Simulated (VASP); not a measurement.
# Stacking-fault energies: elements with space group P6₃/mmc

PBE, tilted supercell, VASP 6.6.1. Slip plane: (0001); Slip vector: 1/3<10-10>. Cutoff, mesh and other numerical settings are chosen for each system.

| System | Stable fault (mJ/m²) | Highest of the places run (mJ/m²) |
|---|---|---|
| Be | 529 | 800 |
| Mg | 6 | 85 |
| Zn | 84 | 90 |
| Tc | 234 | 483 |
| Ru | 637 | 937 |
| Cd | 59 | 65 |
| Hf | 323 | 422 |

Limits: the atoms relax along the third lattice vector alone, which leans a little with the slip; the slip tilts the cell and so moves its k mesh: in metals the stable fault's energy is sure to about 30 mJ/m² alone, so a small one isn't resolved.

## Input for Hf

INCAR.step1:
```
PREC = Accurate
ENCUT = 330
EDIFF = 1E-7
ISMEAR = 1
SIGMA = 0.15
ALGO = Normal
LREAL = False
LASPH = True
NELM = 100
LWAVE = False
LCHARG = False
IBRION = 2
NSW = 30
ISIF = 3
EDIFFG = -0.005
KPAR = 4
```

INCAR.step2:
```
PREC = Accurate
ENCUT = 280
EDIFF = 1E-6
ISMEAR = 1
SIGMA = 0.15
ALGO = Normal
LREAL = False
LASPH = True
NELM = 100
LWAVE = False
LCHARG = False
KPAR = 4
NCORE = 1
```

INCAR.step3, as INCAR.step2 but for:
```
+ IBRION = 2
+ NSW = 20
+ EDIFFG = -0.02
```

KPOINTS.step1:
```
k-points
0
Gamma
  12 12 7
```

KPOINTS.step2:
```
Automatic mesh
0
Gamma
  15 15 3
  0 0 0
```

POSCAR.step1:
```
Hf
1.0
    3.1967000000      0.0000000000      0.0000000000
   -1.5983500000      2.7684234100      0.0000000000
    0.0000000000      0.0000000000      5.0578000000
Hf
2
Direct
    0.6666666700      0.3333333300      0.7500000000
    0.3333333300      0.6666666700      0.2500000000
```

POSCAR.step2:
```
Hf
1.0
    3.1995177198      0.0000000000      0.0000000000
   -1.5997588599      2.7708636269      0.0000000000
    0.0000000000      0.0000000000     15.1728509166
Hf
6
Direct
    0.6666666700      0.3333333300      0.0833350000
    0.3333333300      0.6666666700      0.2500016670
    0.6666666700      0.3333333300      0.4166683330
    0.3333333300      0.6666666700      0.5833350000
    0.6666666700      0.3333333300      0.7500016670
    0.3333333300      0.6666666700      0.9166683330
```

POSCAR.step3:
```
Hf
1.0
    3.1995177198      0.0000000000      0.0000000000
   -1.5997588599      2.7708636269      0.0000000000
   -0.3999397150     -0.2309053022     15.1728509166
Hf
6
Selective dynamics
Direct
    0.6805558370      0.3402779130      0.0833350000  F F T
    0.3750002740      0.6875001420      0.2500016670  F F T
    0.7361113920      0.3680556910      0.4166683330  F F T
    0.4305558300      0.7152779200      0.5833350000  F F T
    0.7916669480      0.3958334690      0.7500016670  F F T
    0.4861113860      0.7430556980      0.9166683330  F F T
```

POSCAR.step4:
```
Hf
1.0
    3.1995177198      0.0000000000      0.0000000000
   -1.5997588599      2.7708636269      0.0000000000
   -0.7998794299     -0.4618106045     15.1728509166
Hf
6
Selective dynamics
Direct
    0.6944450030      0.3472224970      0.0833350000  F F T
    0.4166672190      0.7083336140      0.2500016670  F F T
    0.8055561140      0.4027780520      0.4166683330  F F T
    0.5277783300      0.7638891700      0.5833350000  F F T
    0.9166672260      0.4583336080      0.7500016670  F F T
    0.6388894410      0.8194447260      0.9166683330  F F T
```

POSCAR.step5:
```
Hf
1.0
    3.1995177198      0.0000000000      0.0000000000
   -1.5997588599      2.7708636269      0.0000000000
   -1.1998191449     -0.6927159067     15.1728509166
Hf
6
Selective dynamics
Direct
    0.7083341700      0.3541670800      0.0833350000  F F T
    0.4583341630      0.7291670870      0.2500016670  F F T
    0.8750008370      0.4375004130      0.4166683330  F F T
    0.6250008300      0.8125004200      0.5833350000  F F T
    0.0416675030      0.5208337470      0.7500016670  F F T
    0.7916674970      0.8958337530      0.9166683330  F F T
```

POSCAR.step6:
```
Hf
1.0
    3.1995177198      0.0000000000      0.0000000000
   -1.5997588599      2.7708636269      0.0000000000
   -1.5997588599     -0.9236212090     15.1728509166
Hf
6
Selective dynamics
Direct
    0.7222233370      0.3611116630      0.0833350000  F F T
    0.5000011080      0.7500005590      0.2500016670  F F T
    0.9444455590      0.4722227740      0.4166683330  F F T
    0.7222233300      0.8611116700      0.5833350000  F F T
    0.1666677810      0.5833338860      0.7500016670  F F T
    0.9444455520      0.9722227810      0.9166683330  F F T
```

Commands (each step's output is kept before the next begins):
```
cat potpaw_PBE.64/Hf_pv/POTCAR > POTCAR
cp INCAR.step1 INCAR
cp KPOINTS.step1 KPOINTS
cp POSCAR.step1 POSCAR
mpirun -np 4 vasp_std > vasp.out
rm WAVECAR CHG
cp INCAR.step2 INCAR
cp KPOINTS.step2 KPOINTS
cp POSCAR.step2 POSCAR
mpirun -np 4 vasp_std > vasp.out
rm WAVECAR CHG
cp INCAR.step3 INCAR
cp POSCAR.step3 POSCAR
mpirun -np 4 vasp_std > vasp.out
rm WAVECAR CHG
cp POSCAR.step4 POSCAR
mpirun -np 4 vasp_std > vasp.out
rm WAVECAR CHG
cp POSCAR.step5 POSCAR
mpirun -np 4 vasp_std > vasp.out
rm WAVECAR CHG
cp POSCAR.step6 POSCAR
mpirun -np 4 vasp_std > vasp.out
```

Time and hardware: 7 timed runs behind this (inputs of 6 to 12 atoms) took 11 to 51 min of wall time each (median 37 min), on 4 to 8 MPI ranks of various AMD EPYC and Intel Xeon processors. The hosts were shared with other jobs, which can slow a run.
